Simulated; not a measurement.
A crystal of composition ClF at more than one level of theory

Plane-wave PAW calculations, scalar-relativistic unless spin-orbit coupling is named; Γ-centred meshes, relaxations with the symmetry kept. Pressure is positive in compression. No spin polarisation at the first level.

Settings: cutoff 420 eV, Γ-centred mesh 4×6×4 on the computed 8-atom cell, Gaussian smearing of 0.02 eV; no spin polarisation.

Structure relaxed with PBE+D3(BJ):

```
Cl F
1.0
     6.59214    0.00000   -0.05279
     0.00000    3.67882    0.00000
    -1.79040    0.00000    6.68547
Cl F
4 4
Direct
  0.15125 0.51227 0.28901
  0.84875 0.01227 0.21099
  0.84875 0.48773 0.71099
  0.15125 0.98773 0.78901
  0.36540 0.78473 0.34425
  0.63460 0.28473 0.15575
  0.63460 0.21527 0.65575
  0.36540 0.71527 0.84425
```

**Question.** What changes with r2SCAN+D3(BJ) (relaxed anew)?

**Answer.**
```json
{"level": "PBE+D3(BJ)", "cell": "relaxed", "cutoff (eV)": "420", "k mesh": "4×6×4", "primitive cell": "a = 6.59 Å, b = 3.68 Å, c = 6.92 Å, α = 90.00°, β = 105.45°, γ = 90.00°", "V (Å³/atom)": "20.2", "P (GPa; residual where relaxed)": "0.00", "gap on mesh (eV)": "2.03"}
{"level": "r2SCAN+D3(BJ)", "cell": "relaxed", "cutoff (eV)": "500", "k mesh": "4×6×4", "primitive cell": "a = 6.22 Å, b = 3.78 Å, c = 6.48 Å, α = 90.00°, β = 104.76°, γ = 90.00°", "V (Å³/atom)": "18.4", "P (GPa; residual where relaxed)": "0.00", "gap on mesh (eV)": "2.48"}
```

The D3 damping used with r2SCAN was fitted together with a three-body term that is left out here.

Cost: 2 runs of about 5.5 core-minutes in all, on Arm Neoverse V1 (shared hosts).